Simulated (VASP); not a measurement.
# What a denser k mesh costs: elastic tensor

VASP 6.6.1. In each row only this setting changes. Both runs of a row used the same kind of processor and as many cores (2) on a shared host; rows can differ in both.

| Material | Functional | Atoms | k mesh, loosest | Irreducible k points | Time (s) | k mesh, tightest | Irreducible k points | Time (s) | Ratio |
|---|---|---|---|---|---|---|---|---|---|
| Si (Fd-3m) | PBEsol | 2 | 4 × 4 × 4 | 8 | 12 | 12 × 12 × 12 | 72 | 99 | 8.1 |
| BeTe (F-43m) | PBEsol | 2 | 4 × 4 × 4 | 8 | 34 | 12 × 12 × 12 | 72 | 184 | 5.4 |
| SiC (F-43m) | PBEsol | 2 | 6 × 6 × 6 | 16 | 34 | 14 × 14 × 14 | 104 | 220 | 6.5 |
| ZnSe (F-43m) | PBE | 2 | 4 × 4 × 4 | 8 | 45 | 10 × 10 × 10 | 47 | 292 | 6.4 |
| PbTe (Fm-3m) | PBEsol | 2 | 4 × 4 × 4 | 8 | 56 | 10 × 10 × 10 | 47 | 320 | 5.8 |
| C (Fd-3m) | r2SCAN | 2 | 6 × 6 × 6 | 16 | 59 | 16 × 16 × 16 | 145 | 506 | 8.6 |
| InP (F-43m) | LDA | 2 | 4 × 4 × 4 | 8 | 78 | 10 × 10 × 10 | 47 | 654 | 8.4 |
| AgCl (Fm-3m) | r2SCAN | 2 | 4 × 4 × 4 | 8 | 210 | 12 × 12 × 12 | 72 | ? | ? |
| GaAs (F-43m) | r2SCAN | 2 | 4 × 4 × 4 | 8 | 546 | 9 × 9 × 9 | 35 | 2555 | 4.7 |

About how long would the open run take?

It took 2137 s, 10.2 times the time of the loosest run.

The tightest run takes 4.7 to 10.2 times as long as the loosest, 6.5 times in the median. These times include fixed costs, such as the start and steps that the setting doesn't touch.
